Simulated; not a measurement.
**Stability of a relaxed cell of Li3Hg**

Atoms and cell were relaxed at zero pressure (-5.5 % in volume from the start). The relaxed cell:

```
CELL_PARAMETERS angstrom
0.00000 3.27179 3.27179
3.27179 0.00000 3.27179
3.27179 3.27179 0.00000
ATOMIC_POSITIONS crystal
Li 0.25000 0.25000 0.25000
Li 0.75000 0.75000 0.75000
Hg 0.00000 0.00000 0.00000
Li 0.50000 0.50000 0.50000
```

Space group Fm-3m (No. 225); conventional cell a = 6.544 Å, b = 6.544 Å, c = 6.544 Å, α = 90.00°, β = 90.00°, γ = 90.00°.

Method: PBE, PAW datasets, plane waves to 420 eV, 9×9×9 Γ-centred mesh, fermi-dirac occupations of width 0.100 eV. Spin: none; no U, no spin-orbit coupling.

Q: Where does it lie against the elements?

A: -0.284 eV an atom at 0 K against the elements' lowest computed crystals and the free molecules of gases, with no empirical correction.

Q: Is it stable against splitting into other phases?

A: Among the phases that we computed and relaxed alike, the lowest mixture with other formulas is 50 % Li + 50 % LiHg (shares of atoms). The cell lies 96 meV an atom below it, so this formula doesn't split. No lower structure of the same formula is in the table beyond the error of 20 meV, so it is stable at this level.

The start was: a database entry at a slightly scaled volume.

Caveats: differences under 20 meV an atom lie within the error of meshes and cutoff; the relaxation keeps the start's symmetry, so a distorted cell may lie lower; no spin-orbit coupling, which can move compounds of heavy elements by tens of meV.

Run time: the run behind this (4 atoms in its input) took 24 s (wall time) on 2 threads (processor not recorded). Command: `dft run input.yaml --threads 2 --pin off --max-ram 2560MiB --backend cpu --events-out ev --progress --plain --runs-dir out`. The program was a development build.
